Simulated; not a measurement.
## Structures of Li$_{3}$In$_{2}$: which is lowest?

Plane-wave DFT with scalar-relativistic PAW potentials, cutoff 420 eV, Γ-centred meshes chosen by cell and gap, Gaussian smearing with energies taken to zero width. Every cell was relaxed (cell and atoms) in a run of its own, within the symmetry of its start. Functional: PBE.

Relaxed structures (starts from databases or built by putting these elements on another compound's sites):
A. P-3m1, 5 atoms in the computed cell, a = 4.696 Å, c = 5.845 Å; sites (symmetry × multiplicity) Li -3m. × 1 + 3m. × 2, In 3m. × 2; start: built
B. R-3m, 5 atoms in the computed cell, a = 4.768 Å, c = 14.673 Å; sites (symmetry × multiplicity) Li -3m × 3 + 3m × 6, In 3m × 6; start: database

Q: Rank them by energy. Could pressure change the order?

A:
| structure | group | E − E(lowest) (meV/atom) | V (Å³/atom) | gap on mesh (eV) |
| --- | --- | --- | --- | --- |
| B | R-3m | 0.0 | 19.26 | 0.00 |
| A | P-3m1 | 89 | 22.32 | 0.00 |

B is lowest, 89 meV/atom under A. The lowest is also the densest of these, so pressure wouldn't bring one of the others in at first order. Other structures may lie lower than all of these, and vibrations aren't counted.

Timing: of two timed runs behind this (PBE cell relaxation; inputs of 5 atoms), the shorter needed 68 s of wall time and the longer 2.4 min, on one thread of Arm Neoverse V1 or Arm Neoverse V2. The hosts were shared, so the times are rough. The program was a development build.
